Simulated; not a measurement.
## NbRu under changes of volume

One of the cells (16.155 Å³/atom); the others are scaled copies at fixed shape and fractional positions:

```xyz
2
Lattice="2.3289 -1.6371 0.0000 2.3289 1.6371 0.0000 -0.0145 0.0000 4.2371" Properties=species:S:1:pos:R:3 pbc="T T T"
Ru    2.3217    0.0000    2.1185
Nb    0.0000    0.0000    0.0000
```

The cell comes from a database or a generator and needn't be the stable form of this composition.

```yaml
Program: an electronic-structure code
Functional: PBE
Potentials_or_basis: built-in PAW
Cutoff: "420 eV (not typed: the program's choice for these potentials)"
k_mesh: 10 × 10 × 6
Occupations: fermi-dirac, width 0.05 eV
Spin: no spin polarisation
```

```csv
volume (Å³/atom),energy over the lowest point (meV/atom),pressure (GPa)
15.186,28.60,12.7
15.509,?,?
15.832,0.00,2.0
16.155,0.90,-2.6
16.478,10.54,-6.7
16.801,28.03,-10.4
17.124,52.55,-13.7
```

Question: What does the run at 15.509 Å³/atom give?

Answer: Energy over the lowest point 8.87 meV/atom; pressure 7.1 GPa.

Worked out: A Birch-Murnaghan fit of order 3 (a polynomial in V^(-2/3)) to the other rows has its minimum at 15.96 Å³/atom with B0 = V·E''(V) = 229 GPa and B' = 4.4 at fixed shape and positions, which overstates the stiffness. It gives 8.86 meV/atom at 15.509 Å³/atom, against the run's 8.87, and -dE/dV = 7.0 GPa, against 7.1.

Energies are extrapolated to zero smearing.

Timing: 7 timed runs behind this (PBE single point; inputs of 2 atoms) took 1.8 to 2.7 s of wall time each (median 2 s), on 2 threads of Arm Neoverse V2. Launch command: `dft run input.yaml --threads 2 --pin off --max-ram 5120MiB --backend cpu --events-out ev --progress --plain --runs-dir out`. The hosts were shared, and the program was a development build.
